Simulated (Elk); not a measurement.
# ZnCu: near-edge spectrum at the Zn L3 edge

```yaml
crystal:
  lattice:
    - [2.92055, 0.00000, 0.00000]
    - [0.00000, 2.92055, 0.00000]
    - [0.00000, 0.00000, 2.92055]
  atoms:
    - { symbol: Zn, position: [0.50000, 0.50000, 0.50000] }
    - { symbol: Cu, position: [0.00000, 0.00000, 0.00000] }
```

Atom numbers follow the list: Zn1, Cu2.

The cell is the one relaxed in the Materials Project (mp-987), not relaxed further here; entries there can be hypothetical.

Theory: DFT, PBE, all-electron APW+lo, Dirac cores, scalar-relativistic bands with second-variational spin-orbit coupling in Elk 11.2.3 with local patches.

Numerical set-up: a Γ-centred 10×10×10 k mesh, Fermi–Dirac smearing of 0.272 eV, R·Kmax = 8 on the mean sphere radius, lmax = 10, no spin polarisation; no run of a second program bears this one out, and levels, gaps and moments can depend on Elk's basis and start; second-variational spin–orbit splittings of p shells run somewhat low.

The Zn 2p shell is put among the bands by a local orbital, and Im ε is summed over dipole transitions between independent particles: no core hole and no many-body shifts, Lorentzian width 0.27 eV, then smoothed by a Gaussian of σ = 0.45 eV. The mean is that of the xx, yy and zz components. Energies count from the threshold (the core level to the lowest empty state), 993 eV on the Kohn–Sham scale; measured edges lie higher. Transitions from the deeper spin–orbit partner start 23.5 eV higher and lie outside the range shown. Heights depend on the basis, and the smearing of the occupations adds weight just under the threshold. Peak positions grow less certain, by 1 to 2 eV, past some 12 eV over an onset, and fine ripples come from the finite k mesh.

Intensity scaled to 100 at the maximum of the mean:

| E − threshold (eV) | mean |
| --- | --- |
| -1.3 | 6 |
| -0.3 | 20 |
| 0.8 | 37 |
| 1.8 | 50 |
| 2.9 | 83 |
| 4.0 | 78 |
| 5.0 | 77 |
| 6.1 | 69 |
| 7.2 | 72 |
| 8.2 | 66 |
| 9.3 | 69 |
| 10.4 | 62 |
| 11.4 | 76 |
| 12.5 | 88 |
| 13.6 | 91 |
| 14.6 | 96 |
| 15.7 | 70 |
| 16.7 | 67 |
| 17.8 | 59 |

(1) List the distinct peaks of the mean spectrum (prominence of 5 units or more within this range), on the full energy grid.

Answers

(1) 3.1 eV (84), 14.2 eV (100).

Time and hardware: the Elk run behind this (2 atoms in its input) needed 4.7 min of wall time on one thread (processor not recorded).
